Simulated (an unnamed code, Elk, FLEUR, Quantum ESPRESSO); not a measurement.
## Equation of state of HfN under LDA

```cif
data_structure
_symmetry_space_group_name_H-M 'P 1'
_symmetry_Int_Tables_number 1
_cell_length_a 3.1905
_cell_length_b 3.1905
_cell_length_c 3.1905
_cell_angle_alpha 60.000
_cell_angle_beta 60.000
_cell_angle_gamma 60.000
_cell_volume 22.96
loop_
_atom_site_label
_atom_site_type_symbol
_atom_site_fract_x
_atom_site_fract_y
_atom_site_fract_z
_atom_site_occupancy
Hf1 Hf 0.00000 0.00000 0.00000 1
N1 N 0.50000 0.50000 0.50000 1
```

The cell was scaled at fixed shape and fractions and run with Elk, all-electron APW+lo, large basis; LDA, k mesh 10 × 10 × 10 on the cell of 2 atoms, fermi-dirac occupations of 0.05 eV, no spin polarisation, no spin-orbit coupling. Energies are those that the program minimises, any entropy of the smearing included. For a metal such a mesh isn't converged to the digits shown.

| V (Å³/atom) | energy over the lowest row (meV/atom) |
| --- | --- |
| 10.7931 | 10.64 |
| 11.0227 | 0.58 |
| 11.2524 | 0.00 |
| 11.4820 | 7.87 |
| 11.7116 | 23.37 |
| 11.9413 | ? |
| 12.1709 | 74.15 |

Q: Fit the third-order Birch-Murnaghan form, give V0, B0 and B′, and predict the energy left open.

A: With y = (V0/V)^(2/3), E = E0 + (9 V0 B0/16) [(y - 1)³ B′ + (y - 1)² (6 - 4y)]. Least squares through the rows shown give V0 = 11.1518 Å³/atom, E0 = -0.85 meV, B0 = 301.1 GPa (1 eV/Å³ = 160.218 GPa) and B′ = 4.28, with a largest miss of 0.02 meV. At V = 11.9413 the form with these constants gives 45.71 meV; the run gave 45.69 meV an atom. Other set-ups at this level, from all their volumes (Å³/atom, GPa): FLEUR, all-electron, FLAPW: V0 11.149, B0 304.2; the unnamed code, all-electron LAPW, scalar-relativistic: V0 11.155, B0 301.5; Quantum ESPRESSO, PseudoDojo 0.4.1 SR LDA standard: V0 10.991, B0 310.6. Measured volume: 11.58 Å³/atom (a printed reference work), so the fit lies -3.7 % from it. The runs are for a static lattice.

Wall-clock times with 2 atoms in the input, where recorded: LDA equation of state in the unnamed code, 84 s on one thread of AMD EPYC 7R13 (Zen 3). Each time covers all that its run computed. The hosts were shared, and the unnamed code was a development build. The version of Quantum ESPRESSO was 7.5.
